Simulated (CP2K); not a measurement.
**InTe under changes of volume**

One of the cells (29.218 Å³/atom); the others are scaled copies at fixed shape and fractional positions:

```xyz
2
Lattice="4.3558 0.0000 0.0000 2.1779 3.7722 0.0000 2.1779 1.2574 3.5565" Properties=species:S:1:pos:R:3 pbc="T T T"
Te    4.3558    2.5148    1.7782
In    0.0000    0.0000    0.0000
```

```yaml
Program: CP2K 2026.2
Functional: LDA
Potentials_or_basis: GTH_POTENTIALS Te GTH-PADE-q6, In GTH-PADE-q13; TZVP-MOLOPT-PBE-GTH basis
Density_cutoff: 6123 eV
k_mesh: 8 × 8 × 8
Occupations: fermi-dirac, width 0.05 eV
Spin: no spin polarisation
```

| volume (Å³/atom) | energy over the lowest point (meV/atom) | pressure (GPa) |
| --- | --- | --- |
| 27.465 | 8.16 | 2.4 |
| 28.049 | 1.89 | 1.1 |
| 28.634 | 0.00 | 0.0 |
| 29.218 | ? | ? |
| 29.802 | 7.32 | -1.9 |
| 30.387 | 15.70 | -2.7 |
| 30.971 | 26.79 | -3.4 |

Question: What does the run at 29.218 Å³/atom give?

Answer: Energy over the lowest point 1.95 meV/atom; pressure -1.0 GPa.

Worked out: A Birch-Murnaghan fit of order 3 (a polynomial in V^(-2/3)) to the other rows has its minimum at 28.62 Å³/atom with B0 = V·E''(V) = 52 GPa and B' = 4.9. It gives 1.95 meV/atom at 29.218 Å³/atom, against the run's 1.95, and -dE/dV = -1.0 GPa, against -1.0.

Energies are extrapolated to zero smearing.

Caveats: the basis of atomic orbitals isn't converged, which shifts pressures, moduli and gaps.

Time and hardware: 7 timed runs behind this (LDA single point; inputs of 2 atoms) needed 24 to 32 s of wall time each (median 28 s), on 2 threads of Arm Neoverse V2. Launch command: `OMP_NUM_THREADS=2 cp2k.psmp -i inte_eos.inp -o inte_eos.out`. The hosts were shared with other jobs.
